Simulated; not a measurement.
## Straining ZrOs

Method: DFT PBEsol, scalar-relativistic, plane waves, PAW. Run with 420 eV cutoff, 16×16×16 k-mesh, Gaussian smearing of 0.10 eV, no spin polarisation.

Starting point, cell and atoms relaxed:

```
Zr Os
1.0
     3.24729    0.00000    0.00000
     0.00000    3.24729    0.00000
     0.00000    0.00000    3.24729
Zr Os
1 1
Direct
  0.50000 0.50000 0.50000
  0.00000 0.00000 0.00000
```

Deformation: uniaxial strain along a, with the lengths of b and c and the atoms relaxed and the angles held, all within the symmetry that the strain leaves. Energies are extrapolated to zero smearing.

Spin–orbit coupling is left out, which can shift energies with elements as heavy as these.

```csv
strain (%),ΔE (meV/atom),a (Å),b (Å),c (Å)
-3.0,15.7,3.150,3.273,3.273
-2.0,6.7,3.182,3.264,3.264
-1.0,1.6,3.215,3.256,3.256
+0.0,0.0,3.247,3.247,3.247
+1.0,1.7,3.280,3.238,3.238
+2.0,6.5,3.312,3.230,3.230
+3.0,14.5,3.345,3.222,3.222
```

(1) What stiffness (1/V) d²E/dε² at zero strain does a cubic fit over all points give?

(2) How does the free axis b answer a small strain?

Results:

(1) A cubic fit gives (1/V) d²E/dε² = 315 GPa at zero strain (Young's modulus along this axis, angles held).

(2) Between the innermost points its strain is -0.27 times the applied one.

Wall time of the runs with 2 atoms in the input, where recorded: PBEsol single point, 4.2 s; PBEsol cell relaxation (6 runs), 42 to 45 s each. They ran on one thread of Arm Neoverse V2. Launch command: `dft run input.yaml --threads 1 --pin off --max-ram 2560MiB --backend cpu --events-out ev --progress --plain --runs-dir out`. This isn't a like-for-like benchmark. The hosts were shared, and the program was a development build.
